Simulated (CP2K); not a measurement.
# TiNb under changes of volume

One of the cells (17.673 Å³/atom); the others are scaled copies at fixed shape and fractional positions:

```
Nb Ti
1.0
     2.84011    0.00000    0.00000
    -0.94378    2.67871    0.00000
     0.00000    0.00000    4.64595
Nb Ti
1 1
Direct
  0.00000 0.00000 0.00000
  0.50000 0.50000 0.50000
```

The cell comes from a database or a generator and needn't be the stable form of this composition.

| Item | Value |
| --- | --- |
| Program | CP2K 2026.2 |
| Functional | PBEsol |
| Potentials or basis | POTENTIAL_UZH Nb GTH-PBE-q13, Ti GTH-PBE-q12; TZVP-MOLOPT-PBE-GTH basis |
| Density cutoff | 6123 eV |
| k mesh | 10 × 10 × 6 |
| Occupations | fermi-dirac, width 0.05 eV |
| Spin | no spin polarisation |

| volume (Å³/atom) | energy over the lowest point (meV/atom) | pressure (GPa) |
| --- | --- | --- |
| 16.612 | 4.21 | 3.7 |
| 16.966 | 0.00 | 0.5 |
| 17.319 | ? | ? |
| 17.673 | 11.24 | -5.1 |
| 18.026 | 25.43 | -7.5 |
| 18.380 | 44.72 | -9.7 |
| 18.733 | 68.67 | -11.8 |

**Question.** What does the run at 17.319 Å³/atom give?

**Answer.** Energy over the lowest point 2.50 meV/atom; pressure -2.4 GPa.

Worked out: A Birch-Murnaghan fit of order 3 (a polynomial in V^(-2/3)) to the other rows has its minimum at 17.00 Å³/atom with B0 = V·E''(V) = 145 GPa and B' = 3.5 at fixed shape and positions, which overstates the stiffness. It gives 2.55 meV/atom at 17.319 Å³/atom, against the run's 2.50, and -dE/dV = -2.6 GPa, against -2.4.

Energies are extrapolated to zero smearing.

Caveats: the potentials were made for another functional, which shifts forces and pressure; the basis of atomic orbitals isn't converged, which shifts pressures, moduli and gaps.

Time and hardware: 7 timed runs behind this (PBEsol single point; inputs of 2 atoms) took 85 s to 2.4 min of wall time each (median 2.2 min), on one thread of Arm Neoverse V2. Launch command: `OMP_NUM_THREADS=1 cp2k.psmp -i tinb_eos.inp -o tinb_eos.out`. The hosts were shared, so the times are rough.
